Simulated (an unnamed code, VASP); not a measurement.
## Two plane-wave programs on SnS2

```
CELL_PARAMETERS angstrom
3.67585 0.00000 0.00000
-1.83792 3.18338 0.00000
0.00000 0.00000 12.33895
ATOMIC_POSITIONS crystal
Sn 0.33333 0.66667 0.62501
Sn 0.66667 0.33333 0.12501
S 0.66667 0.33333 0.74340
S 0.33333 0.66667 0.24340
S 0.00000 0.00000 0.00659
S 0.00000 0.00000 0.50659
```

Measurements of this composition are mostly on another form, of space group No. 164.

Alike in both runs: task relaxation of cell and atoms; functional PBE; dispersion D3(BJ); k mesh 9 × 9 × 4; occupations gaussian, width 0.02 eV; no spin polarisation.

|  | VASP | unnamed code |
| --- | --- | --- |
| version | VASP 6.6.1 | unnamed code |
| potentials or method | VASP PAW PBE potentials, release 64 (Sn_d, S) | scalar-relativistic, plane waves, PAW |
| plane-wave cutoff (eV) | 600 | 420 |
| valence electrons in the cell | 52 | 52 |

The unnamed code gave:

* gap on the k mesh at the Fermi level, each at its own relaxed structure (eV): 1.14
* relaxed volume (Å³/atom): 22.64
* relaxed cell length with the largest relative difference (Å): 11.652
* energy change over the relaxation (meV/atom): -8

Task: What did VASP give for the same quantities?

Result: gap on the k mesh at the Fermi level, each at its own relaxed structure (eV): 1.17; relaxed volume (Å³/atom): 22.63; relaxed cell length with the largest relative difference (Å): 11.666; energy change over the relaxation (meV/atom): -8.

Caveats: spin-orbit coupling is left out, which moves the levels of the heavy elements; an odd mesh through Γ misses points on the zone boundary, where band edges often lie.

How long it took:

- unnamed code: 67 s of wall time on 1 thread of an Intel Xeon Platinum 8488C (Sapphire Rapids), started by `dft run input.yaml --threads 1 --pin off --max-ram 3072MiB --backend cpu --events-out ev --progress --plain --runs-dir out`.

Each time is that of a single run on a host shared with other jobs, which can slow it. The unnamed code's time covers its whole relaxation, of 7 steps. The unnamed code was a development build. These times show the scale of the cost.
